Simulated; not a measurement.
The system is MgTe.

```xyz
2
Lattice="0.0000 2.9724 2.9724 2.9724 0.0000 2.9724 2.9724 2.9724 0.0000" Properties=species:S:1:pos:R:3 pbc="T T T"
Te    2.9724    2.9724    2.9724
Mg    0.0000    0.0000    0.0000
```

The cell comes from a database or a generator and needn't be the stable form of this composition.

Program: an electronic-structure code. Alike in all runs: task single point; potentials or basis all-electron PAW datasets made for the crystal; no spin polarisation; cell as given; k mesh 4 × 4 × 4; smearing fermi-dirac 0.05 eV; the mesh is coarse, so values aren't converged.

Question: Order these runs on this cell by their band gap on the k mesh, lowest first.
A. level PBE; cutoff (eV) 240
B. level PBE0; cutoff (eV) 270
C. level HSE06; cutoff (eV) 270

Answer: A (0.42 eV), C (1.07 eV), B (1.74 eV).

Caveats: all runs use coarse meshes; spin-orbit coupling is left out, which moves the levels of the heavy elements.

A k mesh can miss the band edges.

Timing: 3 timed runs behind this (inputs of 2 atoms) took 2 to 21 s of wall time each, on one thread of Intel Xeon 6975P-C (Granite Rapids). The hosts were shared, so the times are rough. The program was a development build.
